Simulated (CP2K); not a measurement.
The system is AlBW.

```xyz
6
Lattice="7.1409 0.0000 0.0000 -6.4213 3.1241 0.0000 0.0000 0.0000 3.1044" Properties=species:S:1:pos:R:3 pbc="T T T"
W     5.9147    0.2825    0.7761
W    -5.1950    2.8417    2.3283
Al   -2.3507    2.1865    2.3283
Al    3.0704    0.9377    0.7761
B    -0.1083    1.6699    2.3283
B     0.8279    1.4542    0.7761
```

The cell comes from a database or a generator and needn't be the stable form of this composition.

Base run:

```yaml
Program: CP2K 2026.2
Functional: PBE
Potentials_or_basis: POTENTIAL_UZH W GTH-PBE-q14, Al GTH-PBE-q3, B GTH-PBE-q3; DZVP-MOLOPT-PBE-GTH basis
Density_cutoff: 6123 eV
k_mesh: 9 × 9 × 9
Occupations: fermi-dirac, width 0.05 eV
Spin: no spin polarisation
```

Its results: band gap on the k mesh none (metal or under the smearing width); pressure 2.5 GPa; largest force 0.099 eV/Å.

Task: After a change of settings the same cell gave: band gap on the k mesh none (metal or under the smearing width); pressure 5.0 GPa; largest force 0.245 eV/Å. Which change was it?
A. potentials or basis from POTENTIAL_UZH W GTH-PBE-q14, Al GTH-PBE-q3, B GTH-PBE-q3; DZVP-MOLOPT-PBE-GTH basis to POTENTIAL_UZH W GTH-PBE-q14, Al GTH-PBE-q3, B GTH-PBE-q3; TZV2P-MOLOPT-PBE-GTH basis; basis sets from W DZVP-MOLOPT-PBE-GTH-q14, Al DZVP-MOLOPT-PBE-GTH-q3, B DZVP-MOLOPT-PBE-GTH-q3 to W TZV2P-MOLOPT-PBE-GTH-q14, Al TZV2P-MOLOPT-PBE-GTH-q3, B TZV2P-MOLOPT-PBE-GTH-q3
B. potentials or basis from POTENTIAL_UZH W GTH-PBE-q14, Al GTH-PBE-q3, B GTH-PBE-q3; DZVP-MOLOPT-PBE-GTH basis to POTENTIAL_UZH W GTH-PBE-q14, Al GTH-PBE-q3, B GTH-PBE-q3; TZVP-MOLOPT-PBE-GTH basis; basis sets from W DZVP-MOLOPT-PBE-GTH-q14, Al DZVP-MOLOPT-PBE-GTH-q3, B DZVP-MOLOPT-PBE-GTH-q3 to W TZVP-MOLOPT-PBE-GTH-q14, Al TZVP-MOLOPT-PBE-GTH-q3, B TZVP-MOLOPT-PBE-GTH-q3
C. potentials or basis from POTENTIAL_UZH W GTH-PBE-q14, Al GTH-PBE-q3, B GTH-PBE-q3; DZVP-MOLOPT-PBE-GTH basis to POTENTIAL_UZH W GTH-PBE-q14, Al GTH-PBE-q3, B GTH-PBE-q3; ccGRB-D basis; basis sets from W DZVP-MOLOPT-PBE-GTH-q14, Al DZVP-MOLOPT-PBE-GTH-q3, B DZVP-MOLOPT-PBE-GTH-q3 to W ccGRB-D-q14, Al ccGRB-D-q3, B ccGRB-D-q3

Result: C.

Caveats: the basis of atomic orbitals isn't converged, which shifts pressures, moduli and gaps.

Cost: 4 timed runs behind this (PBE single point; inputs of 6 atoms) needed 82 s to 5.2 min of wall time each, on 2 MPI ranks of Arm Neoverse V2. Launch command: `OMP_NUM_THREADS=1 mpirun -n 2 cp2k.psmp -i albw_scf.inp -o albw_scf.out`. The hosts were shared with other jobs, which can slow a run.
